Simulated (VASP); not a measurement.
# TaS2 in VASP: notebook, part 2 of 2

VASP 6.6.1. The steps go on from the part before.

### 5 Relaxation of cell and atoms, PBE+D3(BJ)

This run uses another cell than the first one, of 66.79 Å³/atom, 0.998 times its volume.

INCAR

```
ALGO     = Normal         # electronic algorithm
EDIFF    = 1E-7           # SCF threshold, eV
EDIFFG   = -0.005         # ionic threshold
ENCUT    = 600            # plane-wave cutoff, eV
GGA      = PE             # functional
IBRION   = 2              # ionic algorithm
ISIF     = 3              # what is computed and relaxed
ISMEAR   = 0              # smearing method
IVDW     = 12             # dispersion correction
KPAR     = 4            
LASPH    = True           # aspherical terms in the spheres
LATTICE_CONSTRAINTS= .TRUE. .TRUE. .FALSE.
LCHARG   = False          # write CHGCAR
LREAL    = False          # projectors in reciprocal space
LWAVE    = False          # write WAVECAR
NELM     = 80             # most SCF steps
NSW      = 90             # ionic steps
PREC     = Accurate       # precision mode
SIGMA    = 0.03           # smearing width, eV
```

KPOINTS

```
k-points
0
Gamma
  12 12 1
```

POSCAR

```
TaS2                                    
1.0
    3.3101857890      0.0000000000      0.0000000000
   -1.6550928945      2.8667049863      0.0000000000
    0.0000000000      0.0000000000     21.1161872000
  S               Ta            
     2     1
Direct
     0.6666666699999979    0.3333333300000021    0.4257083963240553
     0.6666666699999979    0.3333333300000021    0.5742916036759447
     0.0000000000000000    0.0000000000000000    0.5000000000000000
```

Potentials or basis: VASP PAW PBE potentials, release 64 (S, Ta_pv).

Run with:

```bash
$ cat potpaw_PBE.64/S/POTCAR potpaw_PBE.64/Ta_pv/POTCAR > POTCAR
$ mpirun -np 4 vasp_std > vasp.out
```

OUTCAR:

```text
EDIFF = 1E-7
   EDIFFG = -0.005
   ENCUT = 600
   GGA = PE
   IBRION = 2
   ISIF = 3
   ISMEAR = 0
   IVDW = 12
   LASPH = True
   LREAL = False
   NELM = 80
   NSW = 90
   PREC = Accurate
 IVDW          = 12

 ion  position               nearest neighbor table
   1  0.667  0.333  0.426-   3 2.47   3 2.47   3 2.47
   2  0.667  0.333  0.574-   3 2.47   3 2.47   3 2.47
   3  0.000  0.000  0.500-   1 2.47   2 2.47   1 2.47   2 2.47   1 2.47   2 2.47

  LATTYP: Found a hexagonal cell.
 ALAT       =     3.3101857890
 C/A-ratio  =     6.3791546898

  Lattice vectors:

 A1 = (   3.3101857890,   0.0000000000,   0.0000000000)
 A2 = (  -1.6550928945,   2.8667049863,   0.0000000000)
 A3 = (   0.0000000000,   0.0000000000,  21.1161872000)

Analysis of symmetry for initial positions (statically):
=====================================================================
 Subroutine PRICEL returns:
 Original cell was already a primitive cell.

 Routine SETGRP: Setting up the symmetry group for a
 hexagonal supercell.

 Subroutine GETGRP returns: Found 12 space group operations
 (whereof 12 operations were pure point group operations)
 out of a pool of 24 trial point group operations.

The static configuration has the point symmetry D_3h.

Analysis of symmetry for dynamics (positions and initial velocities):
=====================================================================
 Subroutine PRICEL returns:
 Original cell was already a primitive cell.

 Routine SETGRP: Setting up the symmetry group for a
 hexagonal supercell.

 Subroutine GETGRP returns: Found 12 space group operations
 (whereof 12 operations were pure point group operations)
 out of a pool of 24 trial point group operations.

The dynamic configuration has the point symmetry D_3h.

 Subroutine INISYM returns: Found 12 space group operations
 (whereof 12 operations are pure point group operations),
 and found     1 'primitive' translations

[... 126 lines left out ...]
 maximum number of plane-waves:      6769
 NGX is ok and might be reduce to    28
   NGX = 13   NGY = 13   NGZ = 85

 number of electron      23.0000000 magnetization

 Free energy of the ion-electron system (eV)
  ---------------------------------------------------
  ext. energy  EPLUGINS =         0.00000000
  ---------------------------------------------------
  free energy    TOTEN  =       -23.21069931 eV

  energy without entropy =      -23.20991041  energy(sigma->0) =      -23.21030486

 E-fermi :  -2.8279     XC(G=0):  -3.4947

 val. band max:       -2.8848081926   @ k =   0.1667   0.1667   0.0000
 cond. band min:      -2.8274258921   @ k =   0.2500   0.0000   0.0000
 fundamental gap:      0.0573823005
 Fermi energy:        -2.8279220782

 k-point     1 :       0.0000    0.0000    0.0000
  band No.  band energies     occupation
      1     -37.3328      2.00000
      2     -37.2129      2.00000
      3     -37.2129      2.00000
      4     -16.8880      2.00000
      5     -15.3303      2.00000
      6      -8.4631      2.00000
      7      -5.2090      2.00000
      8      -5.2090      2.00000
      9      -4.4272      2.00000
     10      -4.0718      2.00000
     11      -4.0718      2.00000
     12      -1.8560      0.00000
     13       0.4919      0.00000
     14       0.4934      0.00000
[... 311 lines left out ...]
      2     -37.4165      2.00000
      3     -37.2633      2.00000
      4     -14.8556      2.00000
      5     -14.6869      2.00000
      6      -7.8177      2.00000
      7      -7.5250      2.00000
      8      -6.7410      2.00000
      9      -6.3103      2.00000
     10      -5.5687      2.00000
     11      -4.6503      2.00000
     12      -2.1219      0.00000
     13      -0.3548      0.00000
     14       1.4083      0.00000
     15       1.9630      0.00000

------------------------ aborting loop because EDIFF is reached ----------------------------------------

 Edisp (eV)   -0.86673

 E8    (eV) :    -0.3950

  FORCE on cell =-STRESS in cart. coord.  units (eV):
  Direction    XX          YY          ZZ          XY          YZ          ZX
  --------------------------------------------------------------------------------------
  -------------------------------------------------------------------------------------
  Total      -0.00636    -0.00636    -0.02056     0.00000    -0.00000     0.00000
  in kB      -0.05088    -0.05088    -0.16439     0.00000    -0.00000     0.00000
  external pressure =       -0.09 kB  Pullay stress =        0.00 kB

 VOLUME and BASIS-vectors are now :
 -----------------------------------------------------------------------------
  energy-cutoff  :      600.00
  volume of cell :      200.38
      direct lattice vectors                 reciprocal lattice vectors
     3.310185789  0.000000000  0.000000000     0.302097847  0.174416273  0.000000000
    -1.655092895  2.866704986  0.000000000     0.000000000  0.348832546  0.000000000
     0.000000000  0.000000000 21.116187200     0.000000000  0.000000000  0.047357034

 POSITION                                       TOTAL-FORCE (eV/Angst)
 -----------------------------------------------------------------------------------
      1.65509      0.95557      8.98934        -0.000000     -0.000000      0.002648
      1.65509      0.95557     12.12685         0.000000      0.000000     -0.002648
      0.00000      0.00000     10.55809         0.000000     -0.000000      0.000000
 -----------------------------------------------------------------------------------
    total drift:                               -0.000017      0.000010     -0.000000

  FREE ENERGIE OF THE ION-ELECTRON SYSTEM (eV)
  ---------------------------------------------------
  free  energy   TOTEN  =       -24.0774341993 eV

  energy  without entropy=      -24.0766452967  energy(sigma->0) =      -24.07703975

 reached required accuracy - stopping structural energy minimisation
```

OSZICAR:

```text
N       E                     dE             d eps       ncg     rms          rms(c)
DAV:   1     0.146887832757E+03    0.14689E+03   -0.11130E+04   722   0.128E+03
DAV:   2    -0.863605293054E+01   -0.15552E+03   -0.15363E+03   740   0.233E+02
DAV:   3    -0.244712951459E+02   -0.15835E+02   -0.15717E+02   780   0.755E+01
[... 16 lines left out ...]
DAV:  20    -0.232106963763E+02   -0.13177E-05   -0.36457E-08   572   0.103E-03    0.498E-04
DAV:  21    -0.232106985579E+02   -0.21816E-05   -0.10179E-07   546   0.887E-04    0.779E-04
DAV:  22    -0.232106988168E+02   -0.25887E-06   -0.40874E-09   481   0.386E-04    0.270E-04
DAV:  23    -0.232106992881E+02   -0.47128E-06   -0.68251E-09   502   0.344E-04    0.674E-05
DAV:  24    -0.232106993088E+02   -0.20757E-07   -0.12338E-10   313   0.122E-04
   1 F= -.24077434E+02 E0= -.24077040E+02  d E =-.240774E+02
```

Run time: 34 s. Hardware: 4 MPI ranks of Intel Xeon Platinum 8488C (Sapphire Rapids), shared host; peak memory 0.42 GiB.

Results:

| Property | Result |
| --- | --- |
| Free energy | -24.0774 eV |
| Band gap on the k mesh | none (metal or under the smearing width) |
| Dispersion energy per atom | -0.289 eV |

Forces in eV/Å, atoms in the order of the input:
```
S    0.000  0.000  0.003
S    0.000  0.000 -0.003
Ta   0.000  0.000  0.000
```

Final structure:
```
S Ta
1.0
     3.31019    0.00000    0.00000
    -1.65509    2.86670    0.00000
     0.00000    0.00000   21.11619
S Ta
2 1
Direct
  0.66667 0.33333 0.42571
  0.66667 0.33333 0.57429
  0.00000 0.00000 0.50000
```

Caveat: the relaxation stopped at its first step, so nothing moved.
